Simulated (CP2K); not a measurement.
Runs of CP2K 2026.2 on Cu2O (Cuprite). All rows change the cell; the cell of one of them follows. Symmetry: P4_2/nnm, No. 134, tetragonal system. Conventional cell: a = 4.260 Å, b = 4.260 Å, c = 4.516 Å, α = 90.00°, β = 90.00°, γ = 90.00°. Cu (site symmetry 2/m) has 2 O at 1.88 Å as nearest neighbours. O (site symmetry -42m) is surrounded by 4 Cu at 1.88 Å. 

| cell | gap on the mesh (eV) | pressure (GPa) |
| --- | --- | --- |
| strain_c = 0.06 | (a) | (b) |
| strain_c = 0.04 | 0.34 | 0.4 |
| strain_c = 0 | 0.46 | (c) |
| strain_c = -0.02 | 0.48 | 8.1 |
| strain_c = -0.04 | 0.49 | 11.2 |

Alike in all rows: task band structure; level PBE; potentials or basis POTENTIAL_UZH Cu GTH-PBE-q11, O GTH-PBE-q6; DZVP-MOLOPT-PBE-GTH basis; no spin polarisation; k mesh 6 × 6 × 6; smearing fermi-dirac 0.05 eV.

Q: Fill in the values left out.

A: (a) 0.29; (b) -1.7; (c) 5.3.

Caveats: the basis of atomic orbitals isn't converged, which shifts pressures, moduli and gaps.

Timing: 5 timed runs behind this (PBE band structure; inputs of 6 atoms) took 2 to 2.3 min of wall time each (median 2.2 min), on one thread of Arm Neoverse V1. Launch command: `OMP_NUM_THREADS=1 cp2k.psmp -i cu2o_bands.inp -o cu2o_bands.out`. The hosts were shared with other jobs, which can slow a run.
